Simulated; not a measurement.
# TaAlO4: the cost of one run

Method: DFT PBEsol, scalar-relativistic, plane waves, PAW.

## (1) The starting structure

It takes space group Cmmm (No. 65, orthorhombic). The conventional cell has a = 6.449 Å, b = 6.560 Å, c = 3.014 Å, α = 90.00°, β = 90.00°, γ = 90.00°. Ta (site symmetry mmm) has 6 O at 1.99 to 2.00 Å as nearest neighbours. Al (site symmetry mmm) has 6 O at 1.95 to 1.96 Å as nearest neighbours. O (site symmetry 2mm) has 2 Al at 1.95 Å and 1 Ta at 1.99 Å as nearest neighbours. O (site symmetry m2m) is surrounded by 1 Al at 1.96 Å and 2 Ta at 2.00 Å.

As a file:

```xyz
6
Lattice="3.2244 -3.2800 0.0000 3.2244 3.2800 0.0000 0.0000 0.0000 3.0139" Properties=species:S:1:pos:R:3 pbc="T T T"
Ta    0.0000    0.0000    0.0000
Al    3.2244    0.0000    1.5070
O     4.4612    0.0000    0.0000
O     3.2244   -1.9577    1.5070
O     3.2244    1.9577    1.5070
O     1.9875    0.0000    0.0000
```

Source of the structure: the Materials Project (structure only).

## (2) Probe: one point at the start

The input, input.yaml:

```yaml
crystal:
  lattice:
    - [3.224356, -3.279989, 0.0]
    - [3.224356, 3.279989, 0.0]
    - [0.0, 0.0, 3.013948]
  atoms:
    - { symbol: Ta, position: [0.0, 0.0, 0.0] }
    - { symbol: Al, position: [0.5, 0.5, 0.5] }
    - { symbol: O, position: [0.691802, 0.691802, 0.0] }
    - { symbol: O, position: [0.798437, 0.201563, 0.5] }
    - { symbol: O, position: [0.201563, 0.798437, 0.5] }
    - { symbol: O, position: [0.308198, 0.308198, 0.0] }
basis:
  ecutwfc: 420
kpoints:
  mp_grid: { grid: [4, 4, 6] }
hamiltonian:
  xc: pbesol
scf:
  occupations: { method: gaussian, width: 0.1 }
output:
  forces: true
  stress: true
  eigenvalues: true
```

Started as:

```
$ dft run input.yaml --threads 4 --pin off --max-ram 5120MiB --backend cpu --events-out ev --progress --plain --runs-dir out
```

Q: Estimate wall time and peak memory on 4 threads of Arm Neoverse N1, shared host.

About 1.7 s, with a peak of 0.42 GiB.
